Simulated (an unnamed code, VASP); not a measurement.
## Y in VASP and in the unnamed code

The input INCAR:

```
SYSTEM = Y
ALGO = Normal
EDIFF = 1E-6
EDIFFG = -0.02
ENCUT = 600
GGA = RP
IBRION = 2
ISIF = 3
ISMEAR = -1
IVDW = 12
LASPH = .True.
LCHARG = .False.
LREAL = .False.
LWAVE = .False.
NELM = 60
NSW = 80
PREC = Accurate
SIGMA = 0.05
```

KPOINTS

```
k-points
0
Gamma
  9 9 9
  0 0 0
```

File POSCAR:

```
Y
1.0
    0.0000000000      2.5519910612      2.5519910612
    2.5519910612      0.0000000000      2.5519910612
    2.5519910612      2.5519910612      0.0000000000
Y
1
Direct
    0.0000000000      0.0000000000      0.0000000000
```

input.yaml

```yaml
crystal:
  lattice:
    - [0.0, 2.5519910612, 2.5519910612]
    - [2.5519910612, 0.0, 2.5519910612]
    - [2.5519910612, 2.5519910612, 0.0]
  atoms:
    - { symbol: "Y", position: [0.0, 0.0, 0.0] }
kpoints:
  mp_grid: { grid: [9, 9, 9] }
scf:
  occupations: { method: fermi_dirac, width: 0.05 }
hamiltonian:
  xc: rpbe
  dispersion: d3bj
  pseudopotentials: { kind: all_electron, lapw: { basis_error: 0.001 } }
output:
  forces: true
  stress: true
relax:
  f_tol: 0.02
  max_steps: 60
  cell: {}
```

Alike in both runs: task relaxation of cell and atoms; functional RPBE; dispersion D3(BJ); k mesh 9 × 9 × 9; occupations fermi-dirac, width 0.05 eV; no spin polarisation.

|  | VASP | unnamed code |
| --- | --- | --- |
| version | VASP 6.6.1 | unnamed code |
| potentials or method | VASP PAW PBE potentials, release 64 (Y_sv) | all-electron LAPW, scalar-relativistic |
| plane-wave cutoff (eV) | 600 | see its input |

|  | VASP | unnamed code | unnamed code less VASP |
| --- | --- | --- | --- |
| relaxed volume (Å³/atom) | 21.84 | 21.89 | +0.052 |
| relaxed cell length with the largest relative difference (Å) | 3.137 | 3.140 | +0.0025 |
| energy change over the relaxation (meV/atom) | -793 | -778 | +14.4 |

The unnamed code ran all-electron here, so the differences hold the error of VASP's frozen core and of both bases.

Caveats: the volume moved by over 15 %; the PAW data sets were made with another functional, which shifts forces and pressure a little (VASP); pairwise dispersion overbinds metals, which lowers pressure and volume (VASP).

Time and hardware:

- unnamed code: 7.2 s of wall time on 1 thread of an Arm Neoverse V2, started by `dft run input.yaml --threads 1 --pin off --max-ram 3072MiB --backend cpu --events-out ev --progress --plain --runs-dir out`.

Each run was timed once on a shared host, so it is rough. The unnamed code's time covers its whole relaxation, of 7 steps. The unnamed code was a development build.
